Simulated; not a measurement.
# Ni2P2O7: a series of runs, part 2 of 2

Runs on Ni2P2O7, each read by itself: gap and moments.

DFT, PAW plane waves, r2scan+U. The steps go on from the part before.

## 6. A run

input.yaml reads:

```yaml
crystal:
  lattice:
    - [4.475, 0.0, 0.0]
    - [0.0, 9.913, 0.0]
    - [-0.67669482, 0.0, 5.1678843]
  atoms:
    - { symbol: Ni, position: [0.9034, 0.65656, 0.58406], spin: 2.0 }
    - { symbol: Ni, position: [0.0966, 0.15656, 0.91594], spin: 2.0 }
    - { symbol: Ni, position: [0.0966, 0.34344, 0.41594], spin: 2.0 }
    - { symbol: Ni, position: [0.9034, 0.84344, 0.08406], spin: -2.0 }
    - { symbol: P, position: [0.3579, 0.88874, 0.6569] }
    - { symbol: P, position: [0.6421, 0.38874, 0.8431] }
    - { symbol: P, position: [0.6421, 0.11126, 0.3431] }
    - { symbol: P, position: [0.3579, 0.61126, 0.1569] }
    - { symbol: O, position: [0.6177, 0.7963, 0.7618] }
    - { symbol: O, position: [0.3823, 0.2963, 0.7382] }
    - { symbol: O, position: [0.3823, 0.2037, 0.2382] }
    - { symbol: O, position: [0.6177, 0.7037, 0.2618] }
    - { symbol: O, position: [0.1194, 0.8207, 0.4635] }
    - { symbol: O, position: [0.8806, 0.3207, 0.0365] }
    - { symbol: O, position: [0.8806, 0.1793, 0.5365] }
    - { symbol: O, position: [0.1194, 0.6793, 0.9635] }
    - { symbol: O, position: [0.2132, 0.9585, 0.8713] }
    - { symbol: O, position: [0.7868, 0.4585, 0.6287] }
    - { symbol: O, position: [0.7868, 0.0415, 0.1287] }
    - { symbol: O, position: [0.2132, 0.5415, 0.3713] }
    - { symbol: O, position: [0.5, 0.0, 0.5] }
    - { symbol: O, position: [0.5, 0.5, 0.0] }
  symmetry: { tolerance: 0.0003 }
hamiltonian:
  xc: r2scan
  pseudopotentials: { kind: paw, paw: { folder: soft_1 } }
  hubbard: { sites: [{ species: Ni, l: d, u_eff: 2.5 }] }
basis:
  ecutwfc: 500
magnetization:
  spin_polarized: true
scf:
  occupations: { method: fermi_dirac, width: 0.05 }
kpoints:
  mp_grid: { grid: [5, 3, 4], shift: [0, 0, 0] }
output:
  forces: true
  stress: true
  eigenvalues: true
  write_density: true
  write_potential: true
  elf: true
  volumetric_format: npy
```

On the command line:

```sh
$ dft run input.yaml --threads 6 --pin off --max-ram 14336MiB --backend cpu --events-out ev --progress --plain --runs-dir out
```

Log:

```text
Warning: RAYON_NUM_THREADS=6 ignored (pool sized by the plan → 6); use --threads N
Ni: projections on atomic orbitals take those of the free atom [Ne] 3s2 3p6 3d8 4s2, of charge +0.00 (hamiltonian.pseudopotentials.projection_atoms); the dataset's partial waves leave at most 1.6e-6 of an orbital's norm unspanned inside its sphere
P: projections on atomic orbitals take those of the free atom [Ne] 3s2 3p3, of charge +0.00 (hamiltonian.pseudopotentials.projection_atoms); the dataset's partial waves leave at most 5.9e-8 of an orbital's norm unspanned inside its sphere
O: projections on atomic orbitals take those of the free atom [He] 2s2 2p4, of charge +0.00 (hamiltonian.pseudopotentials.projection_atoms); the dataset's partial waves leave at most 1.9e-8 of an orbital's norm unspanned inside its sphere
Engine: dft, x86_64-unknown-linux-gnu
Pseudopotentials: kind: paw
Pseudopotential: Ni, paw, valence charge 18, recommended cutoff 500 eV (meta_gga), <dir>
Pseudopotential: P, paw, valence charge 5, recommended cutoff 500 eV (meta_gga), <dir>
Pseudopotential: O, paw, valence charge 6, recommended cutoff 500 eV (meta_gga), <dir>
Functional definition: r2SCAN
  parameter k0 = 0.174
  parameter k1 = 0.065
  parameter a1 = 4.9479
  exchange = r2scan_x(k0 = k0, k1 = k1, a1 = a1)
  correlation = r2scan_c
Crystal: 22 atoms, lattice volume = 229.251 Å³
Basis set: ecut = 500 eV, 5835 PW (Γ), exchange–correlation on 144×300×160 points (64 copies of the dense FFT grid, shifted against one another)
Bands: 114, of which v1, the nominal top of the filled ones, is band 88 counted from 1 (87 counted from 0)
Symmetry: 1 space group operations
Space group: P1 (ITA 1), of the structure as read, at distance tolerance 1.8e-3 Å
Magnetic group: BNS 1.1 (UNI 1), of the structure as read, at distance tolerance 1.8e-3 Å
k-points: 31 of 60 (time reversal used)
Non-local potential: Ni, projectors of the file, l = 0: 3, l = 1: 2, l = 2: 3, l = 3: 1
Non-local potential: P, projectors of the file, l = 0: 2, l = 1: 2, l = 2: 1
Non-local potential: O, projectors of the file, l = 0: 2, l = 1: 2, l = 2: 1
PAW form: soft (Blöchl's): semilocal exchange-correlation on the pseudo side does not see the compensation charge
PAW frozen core: Ni, regenerated for the run's functional (the file was generated under x = pbe(κ = 0.804, μ = 0.2195149727645171), c = pbe(β = 0.06672455060314922))
PAW frozen core: P, regenerated for the run's functional (the file was generated under x = pbe(κ = 0.804, μ = 0.2195149727645171), c = pbe(β = 0.06672455060314922))
PAW frozen core: O, regenerated for the run's functional (the file was generated under x = pbe(κ = 0.804, μ = 0.2195149727645171), c = pbe(β = 0.06672455060314922))
PAW one-centre angular grid: Ni, 590 points (default); XC on 160 Gauss nodes
PAW one-centre angular grid: P, 302 points (default); XC on 160 Gauss nodes
PAW one-centre angular grid: O, 302 points (default); XC on 160 Gauss nodes
Initial density: superposition of atomic densities (chi_scale 0.1, normalization cell, long waves kept (reshape's long-wave potential 0.17 eV rms))
Starting moments: Σ|m| = 8 μB on 4 of 22 sites
Initial wavefunctions: pseudopotential atomic-orbital guess
Functional: x = r2scan, c = r2scan; τ floored in thin density (d = 2e-4 eV/Å³)
SCF iter   1: F=—  HF=-34419.192608 eV  |F-HF|=—  |Δ(HF+E_count)|=         —  Δρ=2.75e-1 (↑1.74e-1 ↓2.75e-1)  dr2=3.19e2  dr2_τ=7.32e-1  dr2_m=3.00e1  M=0.534 μB ∫|m|=0.968 μB  β_m=0.30  ethr=3.10e-3  ⟨swp⟩=6.0  Hψ=29968  notcnv=0  defer=901
preconditioner: auto → Kerker (q_TF=auto, 2.611 Å⁻¹)  [metal: Δε(μ)=0.000 eV  Ē_g=17.117 eV  σ=0.050 eV  W_gap=0.00  n_scr=66 (ndim 8)  ℏωp=29.4 eV  f_vac=0.006  D(μ)=18.42/eV (n_scr^D=218)]
spin=Collinear: Kerker preconditioning applied to the charge; magnetization (m = ρ↑ − ρ↓) channel mixes plain (no charge-response kernel on spin).
SCF iter   2: F=—  HF=-34378.498212 eV  |F-HF|=—  |Δ(HF+E_count)|=    4.07e1  Δρ=6.05e-2 (↑5.54e-2 ↓6.05e-2)  dr2=2.09e1  dr2_τ=6.50e-1  dr2_m=1.47e0  M=3.992 μB ∫|m|=7.171 μB  β_m=1.00  ethr=3.10e-3  ⟨swp⟩=4.0  Hψ=17275  notcnv=0  defer=1019  κ⁻¹=1.0e0(r=1)
preconditioner: auto → Resta (q_TF=auto, 2.611 Å⁻¹)  ε∞=4.3  [insulator: Δε(μ)=0.359 eV  Ē_g=16.080 eV  σ=0.050 eV  W_gap=0.94  n_scr=66 (ndim 8)  ℏωp=29.4 eV  f_vac=0.005  D(μ)=0.44/eV (n_scr^D=0)  ε∞_Penn≈4.3]
spin=Collinear: Resta preconditioning applied to the charge; magnetization (m = ρ↑ − ρ↓) channel mixes plain (no charge-response kernel on spin).
SCF iter   3: F=—  HF=-34377.535687 eV  |F-HF|=—  |Δ(HF+E_count)|=   9.63e-1  Δρ=3.54e-2 (↑3.43e-2 ↓3.54e-2)  dr2=8.55e0  dr2_τ=7.80e-2  dr2_m=2.16e-1  M=4.000 μB ∫|m|=7.704 μB  β_m=1.00  ethr=3.10e-3  ⟨swp⟩=3.2  Hψ=14688  notcnv=0  defer=1005  κ⁻¹=1.1e-2(r=2)
SCF iter   4: F=—  HF=-34379.700755 eV  |F-HF|=—  |Δ(HF+E_count)|=    2.17e0  Δρ=1.55e-2 (↑1.48e-2 ↓1.55e-2)  dr2=8.44e-1  dr2_τ=4.23e-2  dr2_m=1.15e-1  M=4.000 μB ∫|m|=7.904 μB  β_m=1.00  ethr=3.10e-3  ⟨swp⟩=4.1  Hψ=13798  notcnv=0  defer=1035  κ⁻¹=3.5e-4(r=3)
SCF iter   5: F=—  HF=-34381.824288 eV  |F-HF|=—  |Δ(HF+E_count)|=    2.12e0  Δρ=1.55e-2 (↑1.21e-2 ↓1.55e-2)  dr2=7.84e-1  dr2_τ=6.37e-3  dr2_m=6.33e-2  M=4.000 μB ∫|m|=8.015 μB  β_m=1.20  ethr=4.79e-4  ⟨swp⟩=3.5  Hψ=13297  notcnv=0  defer=1080
Mixer restart at iter 5: flushing history
spin-set hold released at iteration 5 (site moments contracting): the magnetisation degrees of freedom join the quasi-Newton model from the next iteration; the mixer history was flushed
SCF iter   6: F=—  HF=-34382.824127 eV  |F-HF|=—  |Δ(HF+E_count)|=    1.00e0  Δρ=8.69e-3 (↑8.42e-3 ↓8.69e-3)  dr2=4.03e-1  dr2_τ=5.04e-3  dr2_m=5.18e-4  M=4.000 μB ∫|m|=7.997 μB  β_m=1.20  ethr=4.45e-4  ⟨swp⟩=2.2  Hψ=8671  notcnv=0  defer=1230  κ⁻¹=1.0e0(r=1)
SCF iter   7: F=—  HF=-34384.132866 eV  |F-HF|=—  |Δ(HF+E_count)|=    1.31e0  Δρ=3.78e-3 (↑3.03e-3 ↓3.78e-3)  dr2=7.26e-2  dr2_τ=5.97e-4  dr2_m=6.10e-3  M=4.000 μB ∫|m|=7.989 μB  β_m=1.20  ethr=2.29e-4  ⟨swp⟩=3.0  Hψ=12274  notcnv=0  defer=1260  κ⁻¹=1.2e-1(r=2)
SCF iter   8: F=—  HF=-34384.212020 eV  |F-HF|=—  |Δ(HF+E_count)|=   7.92e-2  Δρ=1.60e-3 (↑1.60e-3 ↓1.59e-3)  dr2=2.00e-2  dr2_τ=2.18e-4  dr2_m=2.24e-4  M=4.000 μB ∫|m|=7.994 μB  β_m=1.20  ethr=4.12e-5  ⟨swp⟩=2.0  Hψ=13123  notcnv=0  defer=1275  κ⁻¹=1.2e-2(r=3)
SCF iter   9: F=—  HF=-34384.207003 eV  |F-HF|=—  |Δ(HF+E_count)|=   5.02e-3  Δρ=9.96e-4 (↑9.96e-4 ↓9.55e-4)  dr2=4.69e-3  dr2_τ=6.39e-5  dr2_m=2.28e-5  M=4.000 μB ∫|m|=7.996 μB  β_m=1.20  ethr=1.14e-5  ⟨swp⟩=2.3  Hψ=9589  notcnv=0  defer=1271  κ⁻¹=6.1e-3(r=4)
[... 2 lines left out ...]
SCF iter  12: F=—  HF=-34384.215772 eV  |F-HF|=—  |Δ(HF+E_count)|=   3.66e-4  Δρ=1.29e-4 (↑1.29e-4 ↓1.25e-4)  dr2=1.37e-4  dr2_τ=7.57e-7  dr2_m=1.89e-6  M=4.000 μB ∫|m|=7.994 μB  β_m=1.20  ethr=4.36e-7  ⟨swp⟩=2.0  Hψ=10949  notcnv=0  defer=1271  κ⁻¹=1.7e-5(r=7)
SCF iter  13: F=—  HF=-34384.215777 eV  |F-HF|=—  |Δ(HF+E_count)|=   4.23e-6  Δρ=6.16e-5 (↑5.70e-5 ↓6.16e-5)  dr2=2.00e-5  dr2_τ=2.23e-7  dr2_m=3.94e-7  M=4.000 μB ∫|m|=7.994 μB  β_m=1.20  ethr=7.77e-8  ⟨swp⟩=2.8  Hψ=11500  notcnv=0  defer=1271  κ⁻¹=1.0e-5(r=8)
SCF iter  14: F=—  HF=-34384.215807 eV  |F-HF|=—  |Δ(HF+E_count)|=   3.05e-5  Δρ=5.48e-5 (↑5.48e-5 ↓5.25e-5)  dr2=7.75e-6  dr2_τ=8.09e-8  dr2_m=2.01e-7  M=4.000 μB ∫|m|=7.994 μB  β_m=1.20  ethr=1.14e-8  ⟨swp⟩=2.0  Hψ=10649  notcnv=0  defer=1271  κ⁻¹=2.7e-6(r=8)
SCF iter  15: F=—  HF=-34384.215840 eV  |F-HF|=—  |Δ(HF+E_count)|=   3.29e-5  Δρ=3.83e-5 (↑3.32e-5 ↓3.83e-5)  dr2=2.82e-6  dr2_τ=4.32e-8  dr2_m=1.00e-7  M=4.000 μB ∫|m|=7.994 μB  β_m=1.20  ethr=4.40e-9  ⟨swp⟩=2.3  Hψ=11315  notcnv=0  defer=1271  κ⁻¹=7.5e-6(r=8)
SCF iter  16: F=—  HF=-34384.215865 eV  |F-HF|=—  |Δ(HF+E_count)|=   2.53e-5  Δρ=2.69e-5 (↑2.36e-5 ↓2.69e-5)  dr2=9.08e-7  dr2_τ=1.96e-8  dr2_m=5.60e-8  M=4.000 μB ∫|m|=7.994 μB  β_m=1.20  ethr=1.60e-9  ⟨swp⟩=3.0  Hψ=11930  notcnv=0  defer=1271  κ⁻¹=1.1e-5(r=8)
SCF iter  17: F=—  HF=-34384.215879 eV  |F-HF|=—  |Δ(HF+E_count)|=   1.40e-5  Δρ=2.42e-5 (↑2.16e-5 ↓2.42e-5)  dr2=7.86e-7  dr2_τ=1.32e-8  dr2_m=5.08e-8  M=4.000 μB ∫|m|=7.994 μB  β_m=1.20  ethr=5.16e-10  ⟨swp⟩=2.9  Hψ=11675  notcnv=0  defer=1271  κ⁻¹=2.3e-5(r=8)
SCF iter  18: F=—  HF=-34384.215917 eV  |F-HF|=—  |Δ(HF+E_count)|=   3.77e-5  Δρ=1.46e-5 (↑1.32e-5 ↓1.46e-5)  dr2=5.26e-7  dr2_τ=1.52e-8  dr2_m=1.80e-8  M=4.000 μB ∫|m|=7.994 μB  β_m=1.20  ethr=4.47e-10  ⟨swp⟩=4.0  Hψ=14048  notcnv=0  defer=1271  κ⁻¹=3.7e-5(r=8)
SCF iter  19: F=—  HF=-34384.215927 eV  |F-HF|=—  |Δ(HF+E_count)|=   1.02e-5  Δρ=9.94e-6 (↑9.65e-6 ↓9.94e-6)  dr2=3.54e-7  dr2_τ=1.14e-8  dr2_m=8.16e-9  M=4.000 μB ∫|m|=7.994 μB  β_m=1.20  ethr=2.99e-10  ⟨swp⟩=3.4  Hψ=12961  notcnv=0  defer=1271  κ⁻¹=5.3e-5(r=8)
SCF iter  20: F=—  HF=-34384.215931 eV  |F-HF|=—  |Δ(HF+E_count)|=   3.62e-6  Δρ=4.80e-6 (↑4.65e-6 ↓4.80e-6)  dr2=1.06e-7  dr2_τ=2.64e-9  dr2_m=2.99e-9  M=4.000 μB ∫|m|=7.994 μB  β_m=1.20  ethr=2.01e-10  ⟨swp⟩=3.2  Hψ=13000  notcnv=0  defer=1271  κ⁻¹=2.2e-4(r=8)
SCF iter  21: F=-34384.215932 eV  HF=-34384.215931 eV  |F-HF|=7.07e-8  |Δ(HF+E_count)|=   5.17e-7  Δρ=2.46e-6 (↑2.11e-6 ↓2.46e-6)  dr2=1.59e-8  dr2_τ=4.77e-10  dr2_m=9.69e-10  M=4.000 μB ∫|m|=7.994 μB  ethr=5.68e-11  ⟨swp⟩=22.8  Hψ=71035  notcnv=0
SCF 1 converged in 21 iterations: F = -34384.215932 eV  dr2 = 1.59e-8
this state was not tested for a lower state beside it, because the mixer in use, unlike msr1, does not test its closes by its own steps (another_mixer; see scf.mixing.algorithm and scf.lower_state_search)
SCF converged after 21 iterations
Magnetization: 4.0000 μB (90.0000 up, 86.0000 down)
Absolute magnetization: 7.9788 μB (∫|ρ↑−ρ↓|, with the PAW one-centre terms)
Spin contamination: 2.0021 ħ² per cell (⟨S²⟩ above its minimum at these occupations)
Per-site moments (μB) at R_I (Å): [(1.738180889604641, 0.8369235125231036), (1.7372477663793544, 0.8369235125231036), (1.7379482654863727, 0.8369235125231036), (-1.7362827008409918, 0.8369235125231033), (0.00023378438859953835, 0.6290090045023072), (0.004187865897587697, 0.6290090045023071), (0.0029101348189344905, 0.6290090045023072), (0.0013736824905037199, 0.6290090045023071), (-0.006351580212271701, 0.6290090045023072), (0.053628538263708954, 0.6290090045023071), (0.051236273297109086, 0.6290090045023072), (0.008832797851017092, 0.6290090045023071), (0.007520979064625129, 0.6297531506675171), (0.05007646770968611, 0.6297531506675172), (0.050039054458788874, 0.6297531506675171), (-0.00484218919676393, 0.6297531506675171), (-0.0009470786705022058, 0.6302085376041651), (0.04741242925214645, 0.6302085376041652), (0.006509790605801977, 0.6302085376041652), (0.04228932788589254, 0.6302085376041654), (0.004322001640727345, 0.6423044657781493), (0.0026603260587105986, 0.6423044657781495)]
Free energy (F): -34384.215932 eV
Harris-Foulkes:  -34384.215931 eV  (|F-HF|=7.07e-8)
Internal energy: -34384.215932 eV  (E = F + TS)
E sigma→0 (E₀):  -34384.215932 eV
Fermi energy:    8.764375 eV
--- Per-component energies (eV) ---
  E_band       = -2203.121767
  E_kinetic    = 4034.632112
  E_local      = -21802.673507  (includes V_loc(G=0)·N_el)
  E_nonlocal   = 407.587036
  E_hartree    = 10282.979945
  E_xc         = -1704.769224
  E_vxc        = -2339.444995  (∫ρ·V_xc dr)
  E_hubbard    = 1.090005  (on-site DFT+U / exact-exchange correction)
  E_vhub       = -38.816744  (the Hubbard potential's part of the band-sum identity)
  E_paw        = -11257.284524  (= ΣΔE_a)
  E_vpaw       = -3178.300251  (= ΣTr[D̂ρ^β])
  E_aug_tail   = 0.005808  (compensation charges beyond the density's cutoff)
  E_vtau       = 147.919989  (kinetic-family band-sum trace: ∫τ·v_τ [+ j·A + Jᵃ·Aᵃ] dr)
  E_ewald      = -14343.772768
  E_core_change = -2.010815  (= ΣΔE_core)
  E_smearing   = -0.000000  (= −TS)
  E_closure    = 0.000000  (closes the sum)
  Σ components = -34384.215932   (vs F -34384.215932, Δ=0.00e0)
--- Forces (eV/Å), atoms counted from 1 ---
  atom   1  Ni     0.01824949     0.00311568    -0.04201941
  atom   2  Ni    -0.00946754     0.04085044     0.04424510
  atom   3  Ni    -0.01684312    -0.02602938     0.04719704
  atom   4  Ni     0.01642652    -0.01799211    -0.03704521
  atom   5  P     -0.02756394    -0.24288162     0.18327410
  atom   6  P      0.03963561    -0.24263248    -0.18844889
  atom   7  P      0.03225512     0.25102449    -0.17691141
  atom   8  P     -0.03692530     0.23447271     0.19067549
  atom   9  O     -0.10118860     0.06510337    -0.05863419
  atom  10  O      0.10971448     0.06893874     0.06409379
  atom  11  O      0.11009501    -0.06579810     0.06481631
  atom  12  O     -0.10178547    -0.06223066    -0.05747525
  atom  13  O      0.03616133     0.04218459     0.01829971
  atom  14  O     -0.05287489     0.04489410    -0.03406623
  atom  15  O     -0.05203348    -0.05099142    -0.03470591
  atom  16  O      0.03715605    -0.03728721     0.01855387
  atom  17  O      0.00474488    -0.04358922     0.00043123
  atom  18  O     -0.02688600    -0.05797195     0.01253612
  atom  19  O     -0.00829457     0.03911992    -0.00239893
  atom  20  O      0.02936409     0.05726707    -0.01203158
  atom  21  O     -0.00001462     0.00024948    -0.00050349
  atom  22  O      0.00005876     0.00018069     0.00010222
  max |Σ_I F_I| component: 1.62e-5 eV/Å
--- Stress (GPa, compression-positive) ---
       -0.324244       0.017657      -0.313935
        0.017611       0.083848      -0.005328
       -0.314120      -0.005115       0.175642
  P = ⅓ Tr σ = -0.0216 GPa (-0.216 kbar)
--- Band table (eV; the first three rows and the last of 62) ---
  k-point 0 ↑: bands = ["-100.9422", "-100.9412", "-100.9375", "-97.5941", "-59.8614", "-59.8598", "-59.8559", "-59.8049", "-59.8030", "-59.8003", "-59.7513", "-59.7512", "-59.7467", "-56.6545", "-56.6176", "-56.5940", "-16.2132", "-16.0427", "-14.7769", "-14.2934", "-13.5991", "-13.2452", "-12.6361", "-12.5665", "-12.5283", "-12.4694", "-12.4163", "-12.4047", "-12.3501", "-12.2370", "-4.7346", "-4.5153", "-1.8351", "-1.1703", "-0.6336", "-0.4398", "0.1214", "0.2242", "0.3790", "0.3992", "0.6532", "0.7536", "1.1266", "1.2199", "1.4094", "1.6326", "1.6820", "1.9962", "2.1889", "2.2132", "2.2637", "2.4312", "2.6943", "2.8065", "2.9642", "3.0819", "3.2449", "3.6299", "3.6484", "3.6715", "3.7610", "3.8226", "3.9399", "4.0077", "4.0442", "4.1273", "4.2628", "4.3889", "4.4314", "4.4922", "4.5376", "4.6545", "4.7267", "4.7769", "4.8608", "4.9670", "5.1239", "5.3745", "5.4207", "5.5223", "5.5767", "5.6583", "5.7679", "5.8276", "6.0310", "6.1246", "6.1413", "6.1901", "6.2745", "6.4862", "10.9343", "11.1485", "12.1452", "14.5310", "14.7739", "15.5926", "15.7886", "15.9436", "16.1322", "16.2717", "16.3193", "16.7899", "17.2557", "17.2836", "17.5825", "17.5947", "17.8759", "18.1176", "18.8162", "18.9408", "19.0118", "19.9183", "20.0331", "20.1198"]
[... 3 lines left out ...]
Occupation matrices written to <dir>
```

Wall time 53 s (6 threads of AMD EPYC 9R45 (Zen 5), shared host); peak memory 2.9 GiB.

Density in a lattice plane of the grid's cell (edges 9.91 and 5.21 Å, at 0.097 of the third edge), which holds Ni and O.

Ten even steps from '0' (0.02 e/Å³) to '9' (47.12 e/Å³):
```
000491000000000010000000
000000000000000000000000
000000000000000000000000
000000000000000000000000
000000002100000000001000
000000019400000000001000
000000000000000000000000
000000000000000000000000
000000000000000000000000
000120000000000011000000
```
Columns run along the first of these edges and rows up along the second, over one cell in 24 and 10 even steps from the bottom left corner. Atoms in the plane (fractional): Ni at (0.16, 0.92), Ni at (0.34, 0.42), O at (0.82, 0.46), O at (0.68, 0.96).

ELF in the same plane.

Ten even steps from '0' (0.01) to '9' (0.96):
```
821894101000005878710488
831332000000001466200488
510000000000000000011136
000453001100000121377621
001453026410354001775861
000010159812888401787850
000000023213888400267410
000000000001553111000000
000110035400012577312100
301462035410016857710046
```
Columns run along the first of these edges and rows up along the second, over one cell in 24 and 10 even steps from the bottom left corner. Atoms in the plane (fractional): Ni at (0.16, 0.92), Ni at (0.34, 0.42), O at (0.82, 0.46), O at (0.68, 0.96).

Both are smooth fields of the valence electrons: close to the nuclei they are not physical.

Spin density (up less down) in a lattice plane of the grid's cell (edges 9.91 and 5.21 Å, at 0.097 of the third edge), which holds Ni and O.

Values in e/Å³, 6 rows by 12 columns:
```
 0.01  0.09  1.24  0.01  0.00  0.00  0.00  0.00  0.00  0.00  0.00 -0.01
 0.00  0.00  0.00  0.00  0.00  0.00  0.00  0.00  0.04  0.00  0.00  0.00
 0.00  0.00  0.00  0.03  1.12  0.02  0.00  0.00  0.02  0.00  0.04  0.00
 0.00  0.00  0.00  0.01  1.01  0.08  0.01  0.01  0.00  0.00  0.00  0.00
 0.00  0.00  0.00  0.00  0.00  0.00  0.00  0.00  0.00  0.00 -0.03  0.00
 0.00  0.02  0.87  0.02  0.00  0.00  0.00  0.00 -0.04  0.00 -0.02 -0.01
```
Columns run along the first of these edges and rows up along the second, over one cell in 12 and 6 even steps from the bottom left corner. Atoms in the plane (fractional): Ni at (0.16, 0.92), Ni at (0.34, 0.42), O at (0.82, 0.46), O at (0.68, 0.96).

Outside the cores ELF peaks at 0.86 beside O, off the lines to its neighbours, 0.7 Å from O; 0.85 in the shell around O, 0.6 Å from O; 0.85 on the O–P line, 0.7 Å from O.

## 7. Results

What follows sums up all 2 parts.

| step | level | volume (Å³/atom) | pressure (GPa) | gap on the mesh (eV) | largest spin moment (μB) | time |
| --- | --- | --- | --- | --- | --- | --- |
| 2 | DFT, PAW plane waves, r2scan+U | 10.420 | 0.0 | 3.92 | 1.74 | 76 s |
| 3 | DFT, PAW plane waves, r2scan+U | 10.420 | 0.0 | 4.33 | 1.74 | 88 s |
| 4 | DFT, PAW plane waves, r2scan+U | 10.420 | 0.0 | 4.30 | 1.74 | 78 s |
| 5 | DFT, PAW plane waves, r2scan+U | 10.420 | 0.0 | 4.26 | 1.74 | 78 s |
| 6 | DFT, PAW plane waves, r2scan+U | 10.420 | 0.0 | 4.14 | 1.74 | 53 s |

Each row holds for the state that its run reached, which need not be the ground state, so the rows aren't joined into a trend here.
